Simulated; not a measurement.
**Sn: how the settings move a single-point run**

Question: which choices in the input matter for Sn?

Computed with an electronic-structure code (reference: DFT, PBE, PAW with the program's default frozen-core files, fully relativistic files with spin-orbit coupling, unless a step's input says otherwise).

**What is known from experiment.**

White tin ($\beta$-Sn): measured values

Q: Which phase is meant, and what are its cell and bond lengths?
A: The phase is metallic white tin, tetragonal $I4_1/amd$, which survives metastably at low temperature, where grey tin is stable. Rietveld refinement of the tin in a ball-milled Si-Ni-Sn-Al composite gives $a = 5.8303 \pm 0.0002$ Å and $c = 3.1822 \pm 0.0001$ Å [7, 8]. Scanning 3DXRD on a whisker from a tin coating on copper gives smaller averages, 5.812 and 3.170 Å, which the source warns may not be stress-free [9]; the composite agrees better with the usual 5.83 and 3.18 Å. EXAFS on bulk tin at room temperature finds four neighbours at 3.02 Å and two at 3.18 Å [10]. Thermal expansion up to room temperature lengthens the cell by some tenths of a per cent over a static one, more along $c$ than along $a$.

Q: At what temperature does it become superconducting?
A: Resistance falls sharply to zero at 3.8 K in a film grown by molecular beam epitaxy on an InAlSb buffer [1]. Magnetometry on a $^{119}$Sn foil gives $3.85 \pm 0.05$ K [2]. Both lie slightly above the usual bulk value of 3.7 K.

Q: What is the $^{119}$Sn isomer shift?
A: At room temperature, relative to BaSnO$_3$, it is $2.56 \pm 0.01$ mm/s for $\beta$-Sn in a decomposed Sr-Sn-O sample [3] and $2.56 \pm 0.02$ mm/s for bulk metal [5]. A 30 nm polycrystalline film on SiO$_2$/Si gives $2.64 \pm 0.01$ mm/s relative to SnO$_2$ [4]. The two oxides have nearly the same zero, so the choice of reference does not explain the difference. A value quoted from earlier work is 2.60 mm/s at 4.2 K [3].

Q: How does the Knight shift respond to pressure?
A: NMR on high-purity powder gives the perpendicular component for $^{119}$Sn minus the $^{63}$Cu shift of copper metal. At 4.2 K this difference falls from 0.439% at ambient pressure to 0.342% at 9.33 GPa; at room temperature it falls from 0.463% to 0.363% at 8.89 GPa [11]. The copper shift must be added to obtain that of tin itself.

Q: What is known of its vibrations and its reaction with lithium?
A: The film on InAlSb shows a Raman peak at 125 cm$^{-1}$, assigned to the optical phonon of $\beta$-Sn [1]. In lithium cells at room temperature, the plateau assigned to Li$_2$Sn$_5$ formation lies at 0.64 V against Li/Li$^+$ [6]. Being measured under current during lithiation, it lies below the equilibrium voltage.

Sources

[1] "Controlling structural phases of Sn through lattice engineering" (2024, arXiv:2407.17609)
[2] "The influence of phonon softening on the superconducting critical temperature of Sn nanostructures" (2020, doi:10.1038/s41598-020-62617-4)
[3] "Negative ionic states of tin in the oxide superconductor Sr$_{3-x}$SnO revealed by M\"{o}ssbauer spectroscopy" (2019, arXiv:1911.12934)
[4] "Structural and electronic properties of the pure and stable elemental 3D topological Dirac semimetal $\alpha$-Sn" (2019, arXiv:1912.01470)
[5] "Role of Structure and Composition on the Performances of P-Type Tin Oxide Thin-Film Transistors Processed at Low-Temperatures" (2019, doi:10.3390/nano9030320)
[6] "Structural and Electrochemical Properties of Type VIII Ba8Ga16−δSn30+δ Clathrate (δ ≈ 1) during Lithiation" (2021, doi:10.1021/acsami.1c07240)
[7] "Role of silicon and carbon on the structural and electrochemical properties of Si-Ni$_{3.4}$Sn$_4$-Al-C anodes for Li-ion batteries" (2020, arXiv:2006.12552)
[8] "Impact of Surface Chemistry of Silicon Nanoparticles on the Structural and Electrochemical Properties of Si/Ni3.4Sn4 Com-posite Anode for Li-Ion Batteries" (2021, arXiv:2101.01560)
[9] "Scanning 3DXRD Measurement of Grain Growth, Stress, and Formation of Cu6Sn5 around a Tin Whisker during Heat Treatment" (2019, doi:10.3390/ma12030446)
[10] "Metallic tin quantum sheets confined in graphene toward high-efficiency carbon dioxide electroreduction" (2016, doi:10.1038/ncomms12697)
[11] "Space efficient opposed-anvil high-pressure cell and its application to optical and NMR measurements up to 9 GPa" (2009, arXiv:0910.1767)

The runs below aren't set against these values.

### Step 1. The starting structure

The structure is tetragonal, space group I4_1/amd (No. 141). The conventional cell has a = 5.832 Å, b = 5.832 Å, c = 3.181 Å, α = 90.00°, β = 90.00°, γ = 90.00°. Around Sn (site symmetry -4m2) lie 6 Sn at 3.02 to 3.18 Å.

As a file:

```
CELL_PARAMETERS angstrom
-2.91585 2.91585 1.59065
2.91585 -2.91585 1.59065
2.91585 2.91585 -1.59065
ATOMIC_POSITIONS crystal
Sn 0.00000 0.00000 0.00000
Sn 0.75000 0.25000 0.50000
```

### Step 2. Reference

The input, input.yaml:

```yaml
crystal:
  lattice:
    - [-2.91585, 2.91585, 1.59065]
    - [2.91585, -2.91585, 1.59065]
    - [2.91585, 2.91585, -1.59065]
  atoms:
    - { symbol: Sn, position: [0.0, 0.0, 0.0] }
    - { symbol: Sn, position: [0.75, 0.25, 0.5] }
kpoints:
  mp_grid: { grid: [15, 15, 15] }
  band_path:
    path:
      - [0.0, 0.0, 0.0]
      - [0.0, 0.0, 0.5]
      - [-0.5, 0.5, 0.5]
      - [0.0, 0.0, 0.0]
      - [0.3243975974, 0.3243975974, -0.3243975974]
      - [-0.3243975974, 0.6756024026, 0.3243975974]
      - [-0.5, 0.5, 0.5]
      - [0.0, 0.0, 0.5]
      - [0.25, 0.25, 0.25]
    npoints: 5
scf:
  occupations: { method: fermi_dirac, width: 0.05 }
hamiltonian:
  xc: pbe
  pseudopotentials: { kind: paw_fr }
output:
  forces: true
  stress: true
  eigenvalues: true
  efg: { contact_densities: true }
magnetization:
  noncollinear: true
  spin_orbit: true
```

Command:

```
dft run input.yaml --threads 1 --pin off --max-ram 2048MiB --backend cpu --events-out ev --progress --plain --runs-dir out
```

Excerpt of the output:

```text
[...]
Basis set: ecut = 420 eV, 1061 PW (Γ), exchange–correlation on 60×60×60 points (8 copies of the dense FFT grid, shifted against one another)
[...]
Magnetic group: BNS 141.552 (UNI 1212), of the structure as read, at distance tolerance 3.8e-5 Å
k-points: 288 of 3375
[...]
SCF iter   1: F=—  HF=-12052.629287 eV  |F-HF|=—  |Δ(HF+E_count)|=         —  Δρ=1.45e-2  dr2=9.04e-2  dr2_m=0.00e0 (ungated)  ethr=3.10e-3  |M|=0.00e0 ∫|m|=0.00e0 μB  |m|>n=0.0e0 m-floor=0.0e0 τ_xc=0.0e0  β_m=0.30  ⟨swp⟩=9.3  Hψ=28419  notcnv=0  defer=32
preconditioner: auto → Kerker (q_TF=auto, 2.445 Å⁻¹)  [metal: Δε(μ)=0.010 eV  Ē_g=20.009 eV  σ=0.050 eV  W_gap=0.05  n_scr=16 (ndim 8)  ℏωp=26.7 eV  f_vac=0.000  D(μ)=0.89/eV (n_scr^D=4)]
[...]
SCF iter   2: F=—  HF=-12052.623844 eV  |F-HF|=—  |Δ(HF+E_count)|=   5.44e-3  Δρ=1.15e-2  dr2=5.67e-2  dr2_m=0.00e0 (ungated)  ethr=3.23e-4  |M|=0.00e0 ∫|m|=0.00e0 μB  |m|>n=0.0e0 m-floor=0.0e0 τ_xc=0.0e0  β_m=0.65  ⟨swp⟩=2.0  Hψ=7075  notcnv=0  defer=672
[...]
SCF iter   6: F=—  HF=-12052.623668 eV  |F-HF|=—  |Δ(HF+E_count)|=   5.38e-6  Δρ=3.39e-5  dr2=1.04e-6  dr2_m=0.00e0 (ungated)  ethr=5.20e-8  |M|=0.00e0 ∫|m|=0.00e0 μB  |m|>n=0.0e0 m-floor=0.0e0 τ_xc=0.0e0  β_m=0.95  ⟨swp⟩=2.7  Hψ=7682  notcnv=0  defer=674
SCF iter   7: F=-12052.623668 eV  HF=-12052.623668 eV  |F-HF|=7.11e-8  |Δ(HF+E_count)|=   5.68e-8  Δρ=1.60e-5  dr2=9.28e-8  dr2_m=0.00e0 (ungated)  ethr=3.57e-10  |M|=0.00e0 ∫|m|=0.00e0 μB  |m|>n=0.0e0 m-floor=0.0e0 τ_xc=0.0e0  ⟨swp⟩=7.6  Hψ=22175  notcnv=0
[...]
SCF converged after 7 iterations
Magnetization: |M| = 0.0000 μB,  M = (+0.0000, +0.0000, +0.0000) μB
[...]
Free energy (F): -12052.623668 eV
[...]
E sigma→0 (E₀):  -12052.619932 eV
[...]
Fermi energy:    10.788321 eV
[...]
  P = ⅓ Tr σ = 2.6349 GPa (26.349 kbar)
[...]
```

Run time: 2.4 min. Hardware: 1 thread of Arm Neoverse V1, shared host; peak memory 1 GiB.

### Step 3. Variant: xc rpbe

input.yaml, as its differences from that of step 2:

```diff
@@ -25,3 +25,3 @@
 hamiltonian:
-  xc: pbe
+  xc: rpbe
   pseudopotentials: { kind: paw_fr }
```

Command:

```
dft run input.yaml --threads 1 --pin off --max-ram 2048MiB --backend cpu --events-out ev --progress --plain --runs-dir out
```

Standard output:

```text
Engine: dft
Pseudopotentials: kind: paw_fr
Pseudopotential: Sn, paw_fr, valence charge 14, recommended cutoff 420 eV (normal)#standard-fr
Functional definition: RPBE
  parameter kappa = 0.804
  parameter beta = 0.06672455060314922
  exchange = rpbe_x(kappa = kappa, mu = beta*pi^2/3)
  correlation = pbe_c(beta = beta)
non-collinear run that drives no moment, with spin-orbit: no starting moment large enough to seed its density (crystal.atoms[].spin), no starting occupations that ask for one, no magnetisation constraint and no magnetic field, so the semilocal B_xc is pinned to zero
Crystal: 2 atoms, lattice volume = 54.096 Å³
Basis set: ecut = 420 eV, 1061 PW (Γ), exchange–correlation on 60×60×60 points (8 copies of the dense FFT grid, shifted against one another)
Bands: 36, of which v1, the nominal top of the filled ones, is band 28 counted from 1 (27 counted from 0)
Symmetry: 16 space group operations + 16 with time reversal
Magnetic group: BNS 141.552 (UNI 1212), of the structure as read, at distance tolerance 3.8e-5 Å
k-points: 288 of 3375
Projection manifold: j_resolved (fully-relativistic pseudo-atomic orbitals)
Non-local potential: Sn, projectors of the file, l = 0: 2, l = 1: 4, l = 2: 4, l = 3: 4
PAW form: soft (Blöchl's): semilocal exchange-correlation on the pseudo side does not see the compensation charge
PAW frozen core: Sn, regenerated for the run's functional, and the local potential with it (the file was generated under x = pbe(κ = 0.804, μ = 0.2195149727645171), c = pbe(β = 0.06672455060314922))
PAW one-centre angular grid: Sn, 590 points (default); XC on 64 Gauss nodes
Initial density: superposition of atomic densities (chi_scale 0.1, normalization cell)
Initial wavefunctions: pseudopotential atomic-orbital guess
Functional: x = rpbe, c = pbe(β = 0.06672455060314922)
SCF iter   1: F=—  HF=-12069.663032 eV  |F-HF|=—  |Δ(HF+E_count)|=         —  Δρ=1.52e-2  dr2=8.98e-2  dr2_m=0.00e0 (ungated)  ethr=3.10e-3  |M|=0.00e0 ∫|m|=0.00e0 μB  |m|>n=0.0e0 m-floor=0.0e0 τ_xc=0.0e0  β_m=0.30  ⟨swp⟩=9.3  Hψ=28411  notcnv=0  defer=30
preconditioner: auto → Kerker (q_TF=auto, 2.445 Å⁻¹)  [metal: Δε(μ)=0.026 eV  Ē_g=20.083 eV  σ=0.050 eV  W_gap=0.13  n_scr=16 (ndim 8)  ℏωp=26.7 eV  f_vac=0.000  D(μ)=0.89/eV (n_scr^D=4)]
spin=Noncollinear: Kerker preconditioning applied to the charge; magnetization (m_x, m_y, m_z) channels mix plain (no charge-response kernel on spin).
SCF iter   2: F=—  HF=-12069.663870 eV  |F-HF|=—  |Δ(HF+E_count)|=   8.38e-4  Δρ=1.20e-2  dr2=5.71e-2  dr2_m=0.00e0 (ungated)  ethr=3.21e-4  |M|=0.00e0 ∫|m|=0.00e0 μB  |m|>n=0.0e0 m-floor=0.0e0 τ_xc=0.0e0  β_m=0.65  ⟨swp⟩=2.0  Hψ=7044  notcnv=0  defer=662
SCF iter   3: F=—  HF=-12069.670801 eV  |F-HF|=—  |Δ(HF+E_count)|=   6.93e-3  Δρ=2.54e-3  dr2=1.85e-3  dr2_m=0.00e0 (ungated)  ethr=2.04e-4  |M|=0.00e0 ∫|m|=0.00e0 μB  |m|>n=0.0e0 m-floor=0.0e0 τ_xc=0.0e0  β_m=0.82  ⟨swp⟩=2.1  Hψ=9285  notcnv=0  defer=670
SCF iter   4: F=—  HF=-12069.670565 eV  |F-HF|=—  |Δ(HF+E_count)|=   2.36e-4  Δρ=7.54e-4  dr2=2.58e-4  dr2_m=0.00e0 (ungated)  ethr=6.62e-6  |M|=0.00e0 ∫|m|=0.00e0 μB  |m|>n=0.0e0 m-floor=0.0e0 τ_xc=0.0e0  β_m=0.82  ⟨swp⟩=2.0  Hψ=8978  notcnv=0  defer=670
SCF iter   5: F=—  HF=-12069.670634 eV  |F-HF|=—  |Δ(HF+E_count)|=   6.91e-5  Δρ=1.82e-4  dr2=1.35e-5  dr2_m=0.00e0 (ungated)  ethr=9.20e-7  |M|=0.00e0 ∫|m|=0.00e0 μB  |m|>n=0.0e0 m-floor=0.0e0 τ_xc=0.0e0  β_m=0.91  ⟨swp⟩=2.8  Hψ=8853  notcnv=0  defer=670
SCF iter   6: F=—  HF=-12069.670641 eV  |F-HF|=—  |Δ(HF+E_count)|=   7.60e-6  Δρ=3.36e-5  dr2=9.70e-7  dr2_m=0.00e0 (ungated)  ethr=4.81e-8  |M|=0.00e0 ∫|m|=0.00e0 μB  |m|>n=0.0e0 m-floor=0.0e0 τ_xc=0.0e0  β_m=0.95  ⟨swp⟩=2.2  Hψ=6652  notcnv=0  defer=670
SCF iter   7: F=-12069.670642 eV  HF=-12069.670642 eV  |F-HF|=5.00e-8  |Δ(HF+E_count)|=   2.05e-7  Δρ=1.43e-5  dr2=8.56e-8  dr2_m=0.00e0 (ungated)  ethr=3.57e-10  |M|=0.00e0 ∫|m|=0.00e0 μB  |m|>n=0.0e0 m-floor=0.0e0 τ_xc=0.0e0  ⟨swp⟩=9.0  Hψ=22401  notcnv=0
SCF 1 converged in 7 iterations: F = -12069.670642 eV  dr2 = 8.56e-8
NSCF: frozen V_eff on 41 k-points
SCF converged after 7 iterations
Magnetization: |M| = 0.0000 μB,  M = (+0.0000, +0.0000, +0.0000) μB
Absolute magnetization: 0.0000 μB (∫|m|)
  site 0: m = (+0.0000, +0.0000, +0.0000) μB, |m| = 0.0000 μB  (R = 1.25 Å)
  site 1: m = (+0.0000, +0.0000, +0.0000) μB, |m| = 0.0000 μB  (R = 1.25 Å)
Free energy (F): -12069.670642 eV
Harris-Foulkes:  -12069.670642 eV  (|F-HF|=5.00e-8)
Internal energy: -12069.663213 eV  (E = F + TS)
E sigma→0 (E₀):  -12069.666927 eV
Entropy (-TS):   -0.007428 eV (-3.714 meV/atom)
Fermi energy:    10.910489 eV
--- Per-component energies (eV) ---
  E_band       = -160.234923
  E_kinetic    = 373.187093
  E_local      = -1693.403610  (includes V_loc(G=0)·N_el)
  E_nonlocal   = -65.587420
  E_hartree    = 1063.768272
  E_xc         = -766.869039
  E_vxc        = -190.952615  (∫ρ·V_xc dr)
  E_paw        = -8293.421159  (= ΣΔE_a)
  E_vpaw       = -710.996948  (= ΣTr[D̂ρ^β])
  E_aug_tail   = -0.000001  (compensation charges beyond the density's cutoff)
  E_ewald      = -2687.389761
  E_core_change = 0.052411  (= ΣΔE_core)
  E_smearing   = -0.007428  (= −TS)
  E_closure    = -0.000000  (closes the sum)
  Σ components = -12069.670642   (vs F -12069.670642, Δ=0.00e0)
--- Forces (eV/Å), atoms counted from 1 ---
  atom   1  Sn     0.00000000     0.00000000     0.00000000
  atom   2  Sn     0.00000000     0.00000000     0.00000000
  max |Σ_I F_I| component: 1.30e-17 eV/Å
--- Stress (GPa, compression-positive) ---
        4.479107       0.000000       0.000000
        0.000000       4.479107       0.000000
        0.000000      -0.000000       3.483967
  P = ⅓ Tr σ = 4.1474 GPa (41.474 kbar)
--- PAW observables at the nuclei: V_zz in 10²¹ V/m², potentials from the cell's mean, atoms counted from 1 ---
  atom   1  Sn V_zz =    +4.609835   η = 0.0000   by run symmetry: allowed
            electrostatic potential = -8181.128408 V   contact ρ = 1240388.973075 e/Å³
  atom   2  Sn V_zz =    +4.609835   η = 0.0000   by run symmetry: allowed
            electrostatic potential = -8181.128408 V   contact ρ = 1240388.973075 e/Å³
--- Band table (eV; the first three rows and the last of 288) ---
  k-point 0: bands = ["-11.2306", "-11.2306", "-11.2161", "-11.2161", "-11.1847", "-11.1847", "-11.1329", "-11.1329", "-10.2203", "-10.2203", "-10.2066", "-10.2066", "-10.1722", "-10.1722", "-10.1466", "-10.1466", "-10.0456", "-10.0456", "-9.9683", "-9.9683", "-0.2316", "-0.2316", "7.3585", "7.3585", "8.7158", "8.7158", "9.1030", "9.1030", "13.8528", "13.8528", "16.7366", "16.7366", "17.4588", "17.4588", "17.7784", "17.7784"]
  k-point 1: bands = ["-11.2289", "-11.2289", "-11.2160", "-11.2160", "-11.1851", "-11.1851", "-11.1329", "-11.1329", "-10.2193", "-10.2193", "-10.2077", "-10.2077", "-10.1728", "-10.1728", "-10.1431", "-10.1431", "-10.0467", "-10.0467", "-9.9710", "-9.9710", "-0.1914", "-0.1914", "6.9572", "6.9572", "8.8714", "8.8714", "9.3170", "9.3170", "14.0420", "14.0420", "16.4571", "16.4571", "17.0862", "17.0862", "17.8322", "17.8322"]
  k-point 2: bands = ["-11.2240", "-11.2240", "-11.2155", "-11.2155", "-11.1861", "-11.1861", "-11.1331", "-11.1331", "-10.2180", "-10.2180", "-10.2080", "-10.2080", "-10.1747", "-10.1747", "-10.1340", "-10.1340", "-10.0502", "-10.0502", "-9.9786", "-9.9786", "-0.0707", "-0.0707", "6.1874", "6.1874", "9.0657", "9.0657", "9.8103", "9.8103", "14.5963", "14.5963", "15.7868", "15.7868", "16.4265", "16.4265", "17.6886", "17.6886"]
  k-point 287: bands = ["-11.2218", "-11.2218", "-11.2193", "-11.2193", "-11.1364", "-11.1364", "-11.1338", "-11.1338", "-10.2147", "-10.2147", "-10.2086", "-10.2086", "-10.1112", "-10.1112", "-10.1013", "-10.1013", "-10.0840", "-10.0840", "-10.0811", "-10.0811", "3.2625", "3.2625", "3.4100", "3.4100", "6.0810", "6.0810", "6.2310", "6.2310", "15.9250", "15.9250", "15.9375", "15.9375", "20.1148", "20.1148", "20.3082", "20.3082"]
```

Run time: 2.4 min. Hardware: 1 thread of Arm Neoverse V1, shared host; peak memory 1 GiB.

Total energies don't compare across a change of functional; the pressure goes from 2.6 to 4.1 GPa. At this fixed cell a higher pressure means that this functional prefers a larger volume than the reference.

### Step 4. Side by side

| run | ending | energy change | pressure (GPa) | gap (eV) | force (eV/Å) | cycles | time |
| --- | --- | --- | --- | --- | --- | --- | --- |
| reference | converged | - | 2.6 | 0.00 | 0.00 | 7 | 2.4 min |
| 1: xc rpbe | converged | not comparable | 4.1 | 0.00 | 0.00 | 7 | 2.4 min |

Residual by cycle in the longest SCF loop of each run; runs are numbered as in the table. The quantity is the density residual dr2, in eV.

```
cycle  reference    run 1
    1     0.0904   0.0898
    2     0.0567   0.0571
    3    0.00224  0.00185
    4     3.5e-4   2.6e-4
    5     1.5e-5   1.3e-5
    6     1.0e-6   9.7e-7
    7     9.3e-8   8.6e-8
```

A change of functional puts the total energy on another scale; the pressure goes from 2.6 to 4.1 GPa. At this fixed cell a higher pressure means that this functional prefers a larger volume than the reference.
